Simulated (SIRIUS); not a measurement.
# Fe (Im-3m) in SIRIUS: notebook, part 3 of 3

SIRIUS 7.12.0. Earlier steps stand in the parts before.

## Step 8: Equation of state, PBEsol, collinear spin, ferromagnetic start, 12.74 Å³/atom (volume scaled by 1.06)

File sirius.json:

```json
{
  "control": {
    "processing_unit": "cpu",
    "std_evp_solver_name": "lapack",
    "gen_evp_solver_name": "lapack",
    "verbosity": 2,
    "print_forces": false,
    "ortho_rf": true,
    "use_second_variation": true,
    "rmt_max": 3.0,
    "num_bands_to_print": 18,
    "save_wf": true
  },
  "parameters": {
    "electronic_structure_method": "full_potential_lapwlo",
    "xc_functionals": ["XC_GGA_X_PBE_SOL", "XC_GGA_C_PBE_SOL"],
    "core_relativity": "dirac",
    "valence_relativity": "iora",
    "num_fv_states": 18,
    "smearing": "fermi_dirac",
    "smearing_width": 0.0018374661,
    "pw_cutoff": 20,
    "gk_cutoff": 3.88,
    "lmax_apw": 10,
    "lmax_rho": 8,
    "lmax_pot": 8,
    "num_mag_dims": 1,
    "auto_rmt": 0,
    "ngridk": [13, 13, 13],
    "shiftk": [0, 0, 0],
    "num_dft_iter": 80,
    "energy_tol": 1e-07,
    "density_tol": 1e-05,
    "use_symmetry": true
  },
  "settings": {"tol_ne": 1e-10},
  "iterative_solver": {"type": "exact"},
  "mixer": {"type": "anderson", "beta": 0.4, "max_history": 8},
  "unit_cell": {
    "lattice_vectors": [
      [-2.7803565091, 2.7803565091, 2.7803565091],
      [2.7803565091, -2.7803565091, 2.7803565091],
      [2.7803565091, 2.7803565091, -2.7803565091]
    ],
    "atom_types": ["Fe"],
    "atom_files": {"Fe": "Fe.json"},
    "atoms": {"Fe": [[0.0, 0.0, 0.0, 0.0, 0.0, 3.0]]}
  }
}
```

File Fe.json:

```json
{
  "name": "iron",
  "symbol": "Fe",
  "number": 26,
  "mass": 55.845,
  "rmin": 1e-06,
  "rmt": 2.27,
  "nrmt": 800,
  "rinf": 15.61,
  "core": "1s2s2p",
  "valence": [
    {"basis": [{"enu": 0.06, "dme": 0, "n": 0, "auto": 0}, {"enu": 0.06, "dme": 1, "n": 0, "auto": 0}]},
    {"l": 0, "n": 1, "basis": [{"enu": 0.16, "dme": 0, "n": 0, "auto": 0}]},
    {"l": 1, "n": 2, "basis": [{"enu": 0.16, "dme": 0, "n": 0, "auto": 0}]},
    {"l": 2, "n": 3, "basis": [{"enu": 0.16, "dme": 0, "n": 0, "auto": 0}]},
    {"l": 3, "n": 4, "basis": [{"enu": 0.16, "dme": 0, "n": 0, "auto": 0}]}
  ],
  "lo": [
    {"l": 0, "basis": [{"enu": 0.16, "dme": 0, "n": 0, "auto": 0}, {"enu": 0.16, "dme": 1, "n": 0, "auto": 0}]},
    {
      "l": 0,
      "basis": [{"enu": -3.0686, "dme": 0, "n": 3, "auto": 1}, {"enu": -3.0686, "dme": 1, "n": 3, "auto": 1}]
    },
    {
      "l": 0,
      "basis": [{"enu": -3.0686, "dme": 1, "n": 3, "auto": 1}, {"enu": 0.16, "dme": 0, "n": 0, "auto": 0}]
    },
    {"l": 0, "basis": [{"enu": 0.16, "dme": 0, "n": 0, "auto": 0}, {"enu": 3.265, "dme": 0, "n": 0, "auto": 0}]},
    {"l": 1, "basis": [{"enu": 0.16, "dme": 0, "n": 0, "auto": 0}, {"enu": 0.16, "dme": 1, "n": 0, "auto": 0}]},
    {
      "l": 1,
      "basis": [{"enu": -1.8394, "dme": 0, "n": 3, "auto": 1}, {"enu": -1.8394, "dme": 1, "n": 3, "auto": 1}]
    },
    {
      "l": 1,
      "basis": [{"enu": -1.8394, "dme": 1, "n": 3, "auto": 1}, {"enu": 0.16, "dme": 0, "n": 0, "auto": 0}]
    },
    {"l": 1, "basis": [{"enu": 0.16, "dme": 0, "n": 0, "auto": 0}, {"enu": 3.7308, "dme": 0, "n": 0, "auto": 0}]},
    {"l": 2, "basis": [{"enu": 0.16, "dme": 0, "n": 0, "auto": 0}, {"enu": 0.16, "dme": 1, "n": 0, "auto": 0}]},
    {"l": 2, "basis": [{"enu": 0.16, "dme": 1, "n": 0, "auto": 0}, {"enu": 0.16, "dme": 2, "n": 0, "auto": 0}]},
    {"l": 2, "basis": [{"enu": 0.16, "dme": 0, "n": 0, "auto": 0}, {"enu": 3.1874, "dme": 0, "n": 0, "auto": 0}]},
    {"l": 3, "basis": [{"enu": 0.16, "dme": 0, "n": 0, "auto": 0}, {"enu": 0.16, "dme": 1, "n": 0, "auto": 0}]},
    {"l": 3, "basis": [{"enu": 0.16, "dme": 0, "n": 0, "auto": 0}, {"enu": 3.5367, "dme": 0, "n": 0, "auto": 0}]}
  ],
  "free_atom": [... radial grid and density of the free atom, the start of the SCF ...]
}
```

File sirius_start.json:

```json
{
  "control": {
    "processing_unit": "cpu",
    "std_evp_solver_name": "lapack",
    "gen_evp_solver_name": "lapack",
    "verbosity": 1,
    "print_forces": false,
    "ortho_rf": true,
    "use_second_variation": true,
    "rmt_max": 3.0,
    "num_bands_to_print": 18,
    "save_wf": false
  },
  "parameters": {
    "electronic_structure_method": "full_potential_lapwlo",
    "xc_functionals": ["XC_LDA_X", "XC_LDA_C_PW"],
    "core_relativity": "dirac",
    "valence_relativity": "iora",
    "num_fv_states": 18,
    "smearing": "fermi_dirac",
    "smearing_width": 0.0055123983,
    "pw_cutoff": 20,
    "gk_cutoff": 3.1,
    "lmax_apw": 10,
    "lmax_rho": 8,
    "lmax_pot": 8,
    "num_mag_dims": 1,
    "auto_rmt": 0,
    "ngridk": [5, 5, 5],
    "shiftk": [0, 0, 0],
    "num_dft_iter": 30,
    "energy_tol": 0.01,
    "density_tol": 0.05,
    "use_symmetry": true
  },
  "settings": {"tol_ne": 1e-10},
  "iterative_solver": {"type": "exact"},
  "mixer": {"type": "anderson", "beta": 0.4, "max_history": 8},
  "unit_cell": {
    "lattice_vectors": [
      [-2.7803565091, 2.7803565091, 2.7803565091],
      [2.7803565091, -2.7803565091, 2.7803565091],
      [2.7803565091, 2.7803565091, -2.7803565091]
    ],
    "atom_types": ["Fe"],
    "atom_files": {"Fe": "Fe.json"},
    "atoms": {"Fe": [[0.0, 0.0, 0.0, 0.0, 0.0, 3.0]]}
  }
}
```

Command:

```sh
$ OMP_NUM_THREADS=1 sirius.scf --input=sirius_start.json --output=start.json
$ OMP_NUM_THREADS=1 sirius.scf --input=sirius.json --output=output.json --task=1
```

Wall time 32 s (1 thread of Arm Neoverse V2, shared host); peak memory 0.47 GiB.

The run converged. Its results:

| Property | Result |
| --- | --- |
| Free energy | -34603.0128 eV |
| Band gap on the k mesh | none (metal or under the smearing width) |
| Net moment | 2.49 μB per cell |
| Site moments | Fe +2.54 μB |
| All electrons inside the program's atomic spheres | Fe 24.70 (radii Fe 2.27 bohr) |

## Step 9: Equation of state, PBEsol, collinear spin, ferromagnetic start

Potentials or basis: all-electron FP-LAPW, apw+lo standard.

No new run: the results of the series are fitted here.

What came out:

| Quantity | Value |
| --- | --- |
| Equilibrium volume | 10.84 Å³/atom (rough: see the caveat) |
| Bulk modulus | 280 GPa (rough) |

Energy against volume, from the lowest point:
```tsv
volume (Å³/atom)	energy (meV/atom)
11.298	0.00
11.538	17.62
11.778	40.15
12.019	66.69
12.259	95.98
12.499	127.47
12.740	160.54
```

Caveat: the minimum lies near or beyond the end of the volumes run; the fit is doubtful: noisy points or a state that changes with volume.
